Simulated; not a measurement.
# TbIn3 (Pm-3m): single point with PBE

Aim: the single point of TbIn3 with PBE.

Program: an electronic-structure code. These are calculated values, not measurements. Logs are shortened: lines on timing, memory, paths and dates and some standing lists are left out, and cuts for length are marked.

### Step 1. The structure

The structure is cubic, space group Pm-3m (No. 221). The conventional cell has a = 4.590 Å, b = 4.590 Å, c = 4.590 Å, α = 90.00°, β = 90.00°, γ = 90.00°. Around Tb (site symmetry m-3m) lie 12 In at 3.25 Å. In (site symmetry 4/mmm) is surrounded by 4 Tb at 3.25 Å and 8 In at 3.25 Å.

### Step 2. Single point, PBE, collinear spin, ferromagnetic start

input.yaml

```yaml
crystal:
  lattice:
    - [4.5896, 0.0, 0.0]
    - [0.0, 4.5896, 0.0]
    - [0.0, 0.0, 4.5896]
  atoms:
    - { symbol: Tb, position: [0.0, 0.0, 0.0], spin: 7.5 }
    - { symbol: In, position: [0.5, 0.5, 0.0] }
    - { symbol: In, position: [0.5, 0.0, 0.5] }
    - { symbol: In, position: [0.0, 0.5, 0.5] }
hamiltonian:
  xc: pbe
  pseudopotentials: { kind: paw }
magnetization:
  spin_polarized: true
kpoints:
  mp_grid: { grid: [6, 6, 6] }
scf:
  occupations: { method: fermi_dirac, width: 0.05 }
output:
  forces: true
  stress: true
  eigenvalues: true
```

Potentials or basis: built-in PAW.

Launch:

```
> dft run input.yaml --threads 2 --pin off --max-ram 5120MiB --backend cpu --events-out ev --progress --plain --runs-dir out
```

What it wrote:

```text
Warning: where an SCF of this run starts from atoms to list the orders of its open shells, Tb (site 0, from 0) starts with 5.55 μB on its 4f shell and 0.55 μB on its 5d shell, in the place of the 7.50 μB that the deck gives it: its open shells can hold no more by Hund's first rule. To start from spheres of the given moment, type scf.initial_density.shell_occupations: []
Warning: RAYON_NUM_THREADS=2 ignored (pool sized by the plan → 2); use --threads N
Engine: dft, aarch64-unknown-linux-gnu
Pseudopotentials: kind: paw
Pseudopotential: Tb, paw, valence charge 19, recommended cutoff 420 eV (normal), Tb.paw
Pseudopotential: In, paw, valence charge 13, recommended cutoff 420 eV (normal), In.paw
Functional definition: PBE
  parameter kappa = 0.804
  parameter beta = 0.06672455060314922
  exchange = pbe_x(kappa = kappa, mu = beta*pi^2/3)
  correlation = pbe_c(beta = beta)
Crystal: 4 atoms, lattice volume = 96.677 Å³
Basis set: ecut = 420 eV, 1863 PW (Γ), exchange–correlation on 64×64×64 points (8 copies of the dense FFT grid, shifted against one another)
Bands: 40, of which v1, the nominal top of the filled ones, is band 29 counted from 1 (28 counted from 0)
Symmetry: 48 space group operations
Space group: Pm-3m (ITA 221), of the structure as read, at distance tolerance 4.6e-5 Å
Magnetic group: BNS 221.92 (UNI 1594), of the structure as read, at distance tolerance 4.6e-5 Å
k-points: 20 of 216
Non-local potential: Tb, projectors of the file, l = 0: 3, l = 1: 2, l = 2: 2, l = 3: 3
Non-local potential: In, projectors of the file, l = 0: 2, l = 1: 2, l = 2: 2, l = 3: 2
PAW form: soft (Blöchl's): semilocal exchange-correlation on the pseudo side does not see the compensation charge
PAW one-centre angular grid: Tb, 590 points (default); XC on 64 Gauss nodes
PAW one-centre angular grid: In, 590 points (default); XC on 64 Gauss nodes
Initial density: superposition of atomic densities (chi_scale 0.1, normalization cell)
Starting moments: Σ|m| = 7.5 μB on 1 of 4 sites
Initial wavefunctions: pseudopotential atomic-orbital guess
Functional: x = pbe(κ = 0.804, μ = 0.2195149727645171), c = pbe(β = 0.06672455060314922)
SCF iter   1: F=—  HF=-26739.998949 eV  |F-HF|=—  |Δ(HF+E_count)|=         —  Δρ=2.06e-2 (↑1.15e-2 ↓2.06e-2)  dr2=1.03e0  dr2_m=6.53e-2  M=5.775 μB ∫|m|=5.902 μB  β_m=0.30  ethr=3.10e-3  ⟨swp⟩=7.3  Hψ=6894  notcnv=0  defer=1
Mixer restart at iter 1: flushing history
preconditioner: auto → Kerker (q_TF=auto, 2.506 Å⁻¹)  [metal: Δε(μ)=0.065 eV  Ē_g=13.648 eV  σ=0.050 eV  W_gap=0.30  n_scr=26 (ndim 8)  ℏωp=28.3 eV  f_vac=0.000  D(μ)=2.23/eV (n_scr^D=18)]
spin=Collinear: Kerker preconditioning applied to the charge; magnetization (m = ρ↑ − ρ↓) channel mixes plain (no charge-response kernel on spin).
SCF iter   2: F=—  HF=-26739.634700 eV  |F-HF|=—  |Δ(HF+E_count)|=   3.64e-1  Δρ=1.64e-2 (↑8.87e-3 ↓1.64e-2)  dr2=5.68e-1  dr2_m=5.47e-2  M=5.777 μB ∫|m|=5.899 μB  β_m=0.64  ethr=1.78e-3  ⟨swp⟩=2.0  Hψ=2240  notcnv=0  defer=55
SCF iter   3: F=—  HF=-26739.515069 eV  |F-HF|=—  |Δ(HF+E_count)|=   1.20e-1  Δρ=8.66e-3 (↑2.67e-3 ↓8.66e-3)  dr2=1.25e-1  dr2_m=9.59e-3  M=5.791 μB ∫|m|=5.938 μB  β_m=0.65  ethr=9.79e-4  ⟨swp⟩=2.6  Hψ=3099  notcnv=0  defer=70
SCF iter   4: F=—  HF=-26738.880577 eV  |F-HF|=—  |Δ(HF+E_count)|=   6.34e-1  Δρ=2.74e-3 (↑2.74e-3 ↓2.29e-3)  dr2=8.33e-3  dr2_m=4.00e-3  M=5.802 μB ∫|m|=5.952 μB  β_m=0.66  ethr=2.15e-4  ⟨swp⟩=3.1  Hψ=3546  notcnv=0  defer=70
SCF iter   5: F=—  HF=-26738.864984 eV  |F-HF|=—  |Δ(HF+E_count)|=         —  Δρ=5.26e-3 (↑6.74e-4 ↓5.26e-3)  dr2=5.21e-3  dr2_m=6.04e-3  M=5.833 μB ∫|m|=5.963 μB  β_m=0.66  ethr=1.44e-5  ⟨swp⟩=2.0  Hψ=3167  notcnv=0  defer=72
Mixer restart at iter 5: flushing history
[... 32 lines left out ...]
SCF iter  10: F=—  HF=-26738.960632 eV  |F-HF|=—  |Δ(HF+E_count)|=   4.63e-3  Δρ=1.54e-3 (↑1.16e-4 ↓1.54e-3)  dr2=1.69e-3  dr2_m=5.75e-4  M=5.875 μB ∫|m|=5.992 μB  β_m=0.60  ethr=1.80e-6  ⟨swp⟩=2.0  Hψ=5810  notcnv=0  defer=163
SCF iter  11: F=—  HF=-26738.964159 eV  |F-HF|=—  |Δ(HF+E_count)|=   3.53e-3  Δρ=5.95e-4 (↑9.49e-5 ↓5.95e-4)  dr2=1.23e-4  dr2_m=9.39e-5  M=5.865 μB ∫|m|=5.979 μB  β_m=0.74  ethr=1.80e-6  ⟨swp⟩=2.0  Hψ=5886  notcnv=0  defer=160
SCF iter  12: F=—  HF=-26738.964937 eV  |F-HF|=—  |Δ(HF+E_count)|=   7.78e-4  Δρ=1.42e-4 (↑4.48e-5 ↓1.42e-4)  dr2=1.67e-5  dr2_m=3.36e-6  M=5.856 μB ∫|m|=5.968 μB  β_m=0.82  ethr=2.12e-7  ⟨swp⟩=2.6  Hψ=7308  notcnv=0  defer=161
SCF iter  13: F=—  HF=-26738.964986 eV  |F-HF|=—  |Δ(HF+E_count)|=   4.93e-5  Δρ=3.11e-5 (↑1.88e-5 ↓3.11e-5)  dr2=1.27e-6  dr2_m=1.66e-7  M=5.858 μB ∫|m|=5.971 μB  β_m=0.89  ethr=2.89e-8  ⟨swp⟩=2.1  Hψ=5678  notcnv=0  defer=160
SCF iter  14: F=—  HF=-26739.590231 eV  |F-HF|=—  |Δ(HF+E_count)|=         —  Δρ=1.52e-2 (↑1.89e-4 ↓1.52e-2)  dr2=3.29e-2  dr2_m=5.12e-2  M=5.852 μB ∫|m|=5.982 μB  β_m=1.00  ethr=2.19e-9  ⟨swp⟩=2.0  Hψ=5460  notcnv=0  defer=160
Mixer restart at iter 14: flushing history
SCF iter  15: F=—  HF=-26738.893610 eV  |F-HF|=—  |Δ(HF+E_count)|=   6.97e-1  Δρ=1.62e-3 (↑6.64e-4 ↓1.62e-3)  dr2=1.36e-3  dr2_m=3.78e-4  M=5.851 μB ∫|m|=5.979 μB  β_m=0.89  ethr=8.62e-5  ⟨swp⟩=3.0  Hψ=6557  notcnv=0  defer=165
SCF iter  16: F=—  HF=-26738.895316 eV  |F-HF|=—  |Δ(HF+E_count)|=   1.71e-3  Δρ=1.14e-3 (↑8.83e-4 ↓1.14e-3)  dr2=3.03e-3  dr2_m=7.23e-5  M=5.856 μB ∫|m|=5.986 μB  β_m=0.89  ethr=2.34e-6  ⟨swp⟩=2.2  Hψ=6638  notcnv=0  defer=163
SCF iter  17: F=—  HF=-26738.894559 eV  |F-HF|=—  |Δ(HF+E_count)|=         —  Δρ=3.26e-4 (↑2.77e-4 ↓3.26e-4)  dr2=1.25e-4  dr2_m=2.23e-5  M=5.856 μB ∫|m|=5.984 μB  ethr=2.34e-6  ⟨swp⟩=2.0  Hψ=6451  notcnv=0  defer=161
Mixer restart at iter 17: flushing history
SCF iter  18: F=—  HF=-26738.964985 eV  |F-HF|=—  |Δ(HF+E_count)|=         —  Δρ=3.14e-5 (↑5.52e-6 ↓3.14e-5)  dr2=3.23e-7  dr2_m=2.07e-7  M=5.858 μB ∫|m|=5.971 μB  β_m=0.89  ethr=2.19e-9  ⟨swp⟩=5.5  Hψ=10433  notcnv=0  defer=155
SCF iter  19: F=—  HF=-26738.964987 eV  |F-HF|=—  |Δ(HF+E_count)|=   1.43e-6  Δρ=1.70e-5 (↑3.15e-6 ↓1.70e-5)  dr2=1.04e-7  dr2_m=6.52e-8  M=5.858 μB ∫|m|=5.971 μB  β_m=0.95  ethr=5.58e-10  ⟨swp⟩=2.1  Hψ=5511  notcnv=0  defer=155
SCF iter  20: F=—  HF=-26738.964987 eV  |F-HF|=—  |Δ(HF+E_count)|=   6.27e-7  Δρ=6.29e-6 (↑1.24e-6 ↓6.29e-6)  dr2=2.71e-8  dr2_m=7.30e-9  M=5.858 μB ∫|m|=5.971 μB  β_m=0.91  ethr=1.78e-10  ⟨swp⟩=2.0  Hψ=5552  notcnv=0  defer=155
SCF iter  21: F=—  HF=-26738.964987 eV  |F-HF|=—  |Δ(HF+E_count)|=   8.66e-8  Δρ=2.23e-6 (↑2.12e-6 ↓2.23e-6)  dr2=9.78e-9  dr2_m=6.32e-10  M=5.858 μB ∫|m|=5.971 μB  β_m=0.70  ethr=4.67e-11  ⟨swp⟩=2.2  Hψ=5663  notcnv=0  defer=155
SCF iter  22: F=-26738.964987 eV  HF=-26738.964987 eV  |F-HF|=3.82e-8  |Δ(HF+E_count)|=   1.98e-9  Δρ=6.66e-6 (↑5.40e-7 ↓6.66e-6)  dr2=3.90e-8  dr2_m=9.55e-9  M=5.858 μB ∫|m|=5.971 μB  ethr=1.69e-11  ⟨swp⟩=7.1  Hψ=12869  notcnv=0
SCF 2 converged in 22 iterations: F = -26738.964987 eV  dr2 = 3.90e-8
SCF converged after 22 iterations
Magnetization: 5.8583 μB (31.9292 up, 26.0708 down)
Absolute magnetization: 5.9689 μB (∫|ρ↑−ρ↓|, with the PAW one-centre terms)
Spin contamination: 0.0932 ħ² per cell (⟨S²⟩ above its minimum at these occupations)
Per-site moments (μB) at R_I (Å): [(5.847628725045956, 1.3387016292101837), (-0.01346957741886105, 1.3387016292101837), (-0.01346957741886136, 1.3387016292101837), (-0.008447628406070093, 1.3387016292101837)]
Free energy (F): -26738.964987 eV
Harris-Foulkes:  -26738.964987 eV  (|F-HF|=3.82e-8)
Internal energy: -26738.917391 eV  (E = F + TS)
E sigma→0 (E₀):  -26738.941189 eV
Entropy (-TS):   -0.047596 eV (-11.899 meV/atom)
Fermi energy:    12.704056 eV
--- Per-component energies (eV) ---
  E_band       = 13.977728
  E_kinetic    = 1083.876886
  E_local      = -5713.416038  (includes V_loc(G=0)·N_el)
  E_nonlocal   = 1762.906879
  E_hartree    = 2287.058505
  E_xc         = -839.004395
  E_vxc        = -507.924513  (∫ρ·V_xc dr)
  E_paw        = -19176.036751  (= ΣΔE_a)
  E_vpaw       = -1185.595252  (= ΣTr[D̂ρ^β])
  E_aug_tail   = 0.000074  (compensation charges beyond the density's cutoff)
  E_ewald      = -6144.302551
  E_smearing   = -0.047596  (= −TS)
  E_closure    = 0.000000  (closes the sum)
  Σ components = -26738.964987   (vs F -26738.964987, Δ=0.00e0)
--- Forces (eV/Å), atoms counted from 1 ---
  atom   1  Tb     0.00000000     0.00000000     0.00000000
  atom   2  In     0.00000000     0.00000000     0.00000000
  atom   3  In     0.00000000     0.00000000     0.00000000
  atom   4  In     0.00000000     0.00000000     0.00000000
  max |Σ_I F_I| component: 2.60e-29 eV/Å
--- Stress (GPa, compression-positive) ---
        2.780751       0.000000       0.000000
        0.000000       2.969812       0.000000
        0.000000       0.000000       2.969812
  P = ⅓ Tr σ = 2.9068 GPa (29.068 kbar)
--- Band table (eV; the first three rows and the last of 80) ---
  k-point 0 ↑: bands = ["-33.3405", "-10.0458", "-10.0082", "-10.0082", "-2.0446", "-2.0396", "-2.0396", "-2.0384", "-1.8433", "-1.8409", "-1.6930", "-1.6884", "-1.6884", "-1.5956", "-1.5936", "-1.4309", "-1.4090", "-1.4090", "-1.4070", "3.3987", "8.4343", "8.5408", "8.5408", "8.5738", "8.6091", "8.6091", "9.4008", "9.8968", "9.9240", "11.3288", "11.3288", "11.3301", "14.9030", "14.9983", "14.9983", "15.5424", "16.5796", "16.6634", "16.8967", "16.8967"]
  k-point 1 ↑: bands = ["-33.3403", "-10.0467", "-10.0204", "-10.0090", "-2.0313", "-2.0146", "-2.0023", "-2.0010", "-1.8332", "-1.8148", "-1.6967", "-1.6871", "-1.6827", "-1.6153", "-1.5945", "-1.4538", "-1.4518", "-1.4513", "-1.4089", "3.6323", "8.4402", "8.4739", "8.5446", "8.5739", "8.5897", "8.6149", "8.7717", "9.4051", "10.0951", "11.3369", "11.3451", "12.2030", "14.5434", "14.6093", "14.6895", "15.0122", "16.1336", "17.0957", "17.6509", "17.7021"]
  k-point 2 ↑: bands = ["-33.3400", "-10.0483", "-10.0447", "-10.0107", "-2.0133", "-1.9404", "-1.8990", "-1.8978", "-1.8119", "-1.7481", "-1.7147", "-1.6792", "-1.6753", "-1.6745", "-1.5951", "-1.5675", "-1.5657", "-1.5041", "-1.4089", "4.3127", "6.9910", "8.4523", "8.5443", "8.5513", "8.5741", "8.5907", "8.6281", "9.4144", "10.6619", "11.3048", "11.3289", "12.9590", "13.4006", "14.3548", "14.3823", "15.0409", "16.4704", "16.8970", "17.5045", "17.5544"]
  k-point 39 ↓: bands = ["-30.7731", "-8.2324", "-8.2112", "-8.2112", "-1.9197", "-1.9197", "-1.9193", "-1.9154", "-1.8378", "-1.8367", "-1.8367", "-1.6680", "-1.6662", "-1.6662", "-1.6355", "-1.6332", "-1.4435", "-1.4426", "-1.4426", "7.8368", "7.8368", "7.8415", "8.9924", "10.6705", "10.6788", "10.6788", "12.5506", "12.8690", "12.8690", "13.0306", "13.3897", "13.3897", "13.5221", "15.0883", "16.7330", "16.7674", "18.2004", "18.2004", "18.2492", "21.7342"]
```

Wall time 39 s (2 threads of Arm Neoverse V2, shared host); peak memory 0.57 GiB.

Results:

| Quantity | Value |
| --- | --- |
| Free energy | -26738.9650 eV |
| Pressure | 2.9 GPa |
| Band gap on the k mesh | none (metal or under the smearing width) |
| Net moment | 5.86 μB per cell |
| Absolute moment | 5.97 μB per cell |
| Site moments | Tb +5.85; In -0.01 μB |

Stress tensor (GPa, compression positive):
```
2.78 0.00 0.00
0.00 2.97 0.00
0.00 0.00 2.97
```

Caveat: the magnetic or orbital state may not be the lowest; spin-orbit coupling is left out, which moves the levels of the heavy elements; without U or exact exchange the f levels are misplaced, which can close gaps and shift moments and volumes.
